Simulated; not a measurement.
## Perturbing Co3W

Base: an entry of the Crystallography Open Database (COD) whose atoms were relaxed with PBE, the cell held.

```xyz
8
Lattice="5.1200 0.0000 0.0000 -2.5600 4.4341 0.0000 0.0000 0.0000 4.1200" Properties=species:S:1:pos:R:3 pbc="T T T"
Co    2.5600    2.9950    1.0300
Co   -1.3138    3.7145    3.0900
Co    1.2462    0.7195    1.0300
Co    0.0000    1.4390    3.0900
Co    3.8738    0.7195    1.0300
Co    1.3138    3.7145    3.0900
W     0.0000    2.9560    1.0300
W     2.5600    1.4780    3.0900
```

Sites (sets of like atoms) are named by element and the number of their first atom in this list.

The numbers come from a DFT calculation (PBE, plane waves and PAW, scalar-relativistic, collinear spin, 420 eV cutoff, Γ-centred 11×11×11 k-points, Fermi–Dirac smearing 0.05 eV). Start moments as typed (μB): 2 on each Co, none on the rest.

Gradients in 10²¹ V/m²:

| site | atoms | V_zz base | η base | V_zz variant | η variant |
| --- | --- | --- | --- | --- | --- |
| Co | 1, 2, 3, 4, 5, … | -1.36 | 0.05 | -1.80 | 0.64 |
| W | 7, 8 | -3.82 | 0.00 | -5.19 | 0.00 |

Q: Which change was made?
A. z stretched by 3 %, ions relaxed
B. volume scaled by 0.98, ions relaxed
C. z compressed by 3 %, ions relaxed
D. volume scaled by 1.06, ions relaxed

A: C. The largest change of V_zz is on W, from -3.82 to -5.19. In per cent, |V_zz| changes by +36 on W (all sites that start above 2). Where |V_zz| stays above 0.1, η moves most on Co, from 0.05 to 0.64.

With no gap above 0.1 eV, as in a metal, the gradients converge slowly in k; expect changes of a tenth or more on a denser mesh. Without spin–orbit coupling the gradients at and beside W can be off by some per cent, at some sites by more. With these PAW files V_zz is typically within 2 to 3 % of all-electron values, but misses above 10 % occur on Co. The run lost most of its start moments on Co; a state with other moments may lie lower. The magnetic order is the one that the run reached from its start moments, not necessarily the measured one (the real compound may not order at all).
For the variant: At this changed cell the PBE pressure is 6 GPa.

Timing: 5 timed runs behind this (inputs of 8 atoms) needed 2.9 to 4 min of wall time each (median 3.3 min), on one thread of Intel Xeon 6975P-C (Granite Rapids). Launch command: `dft run input.yaml --threads 1 --pin off --max-ram 3072MiB --backend cpu --events-out ev --progress --plain --runs-dir out`. The hosts were shared, so the times are rough. The program was a development build.
